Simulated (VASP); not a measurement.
The numbers below are computed, except where a source is named.
# Does it matter? ALGO in charged layer

In 21 series on 12 materials only this choice changed; each option is compared with the first row's run of the same material. Wanted: energies over the neutral cell within 0.003 eV.

| ALGO | Runs | Within half of the tolerance | Further off | No result | Median time against the first row |
|---|---|---|---|---|---|
| Normal | 21 | 21 | 0 | 0 | 1 |
| Fast | 21 | 21 | 0 | 0 | 1.02 |

Times are compared on one kind of processor with the same number of cores, for runs of at least five seconds.

Among the options that agree in at least nine runs of ten, no other saves much time. All of them give the same answer within the tolerance, so only the time decides.

Materials: Al₂O₃, BN, Bi₂Se₃, Bi₂Te₃, HfS₂, MgI₂, MoS₂, P, SnO₂, SnSe₂, SnS₂, ZnSe.

Run times: 21 timed runs behind this (inputs of 2 to 5 atoms) took 7.4 min to 2.4 h of wall time each (median 23 min), on 4 MPI ranks of various AMD EPYC and Intel Xeon processors. The hosts were shared with other jobs.
